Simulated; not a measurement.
## Run on Nb3Pb

System: Nb3Pb, a cell derived from the structure in space group 223 by a strain and random displacements, 8 atoms in the cell.

Input (lattice in Å, positions in fractions of it; a bare `kind: paw` takes the build's default datasets)
```yaml
crystal:
  lattice:
    - [5.373409, 0.032952, -0.036242]
    - [0.032952, 5.294816, -0.09243]
    - [-0.036242, -0.09243, 5.21939]
  atoms:
    - { symbol: Nb, position: [0.450142, 0.815075, 0.986792] }
    - { symbol: Nb, position: [0.730221, 0.574909, 0.486854] }
    - { symbol: Nb, position: [0.961663, 0.810915, 0.977803] }
    - { symbol: Nb, position: [0.702958, 0.047011, 0.490535] }
    - { symbol: Nb, position: [0.20383, 0.327396, 0.24494] }
    - { symbol: Nb, position: [0.196914, 0.313726, 0.749475] }
    - { symbol: Pb, position: [0.206758, 0.800414, 0.50071] }
    - { symbol: Pb, position: [0.697975, 0.301828, 0.980197] }
kpoints:
  mp_grid: { grid: [2, 2, 2] }
hamiltonian:
  xc: r2scan
  pseudopotentials: { kind: paw }
scf:
  occupations: { method: fermi_dirac, width: 0.15 }
output:
  forces: true
  stress: true
basis:
  ecutwfc: 275
```

Method: development build, r²SCAN, plane waves, PAW datasets (generated soft set 1).

Output, in brief

```yaml
Pressure: 8.80 GPa
Largest_force: 1.888 eV/Å on Pb7
Smearing_term_TS: 73.0 meV/atom
Valence_electrons: 106
Irreducible_k-points: 8
CPU_time: roughly 8 core-seconds on a shared host
```

| atom | Fx (eV/Å) | Fy (eV/Å) | Fz (eV/Å) |
| --- | --- | --- | --- |
| Nb1 | 0.532 | -0.067 | 1.102 |
| Nb2 | -0.046 | -0.830 | 0.045 |
| Nb3 | -0.539 | -0.418 | 0.588 |
| Nb4 | -0.847 | 0.709 | -0.486 |
| Nb5 | 0.470 | -0.663 | -0.418 |
| Nb6 | -0.432 | -0.819 | -0.383 |
| Pb7 | 0.665 | 1.367 | -1.120 |
| Pb8 | 0.195 | 0.720 | 0.673 |

Stress tensor in GPa, compression positive:
```
 8.37  0.80  0.42
 0.80  6.49  4.02
 0.42  4.02 11.55
```

The stress includes the program's correction for the finite plane-wave basis, here a large one of 9.2 GPa.

The k-mesh is coarse, so these values belong to this mesh and can lie far from the converged ones. The cutoff lies below the one recommended for these datasets. Spin–orbit coupling is left out, which matters for 6p elements such as Tl, Pb and Bi.
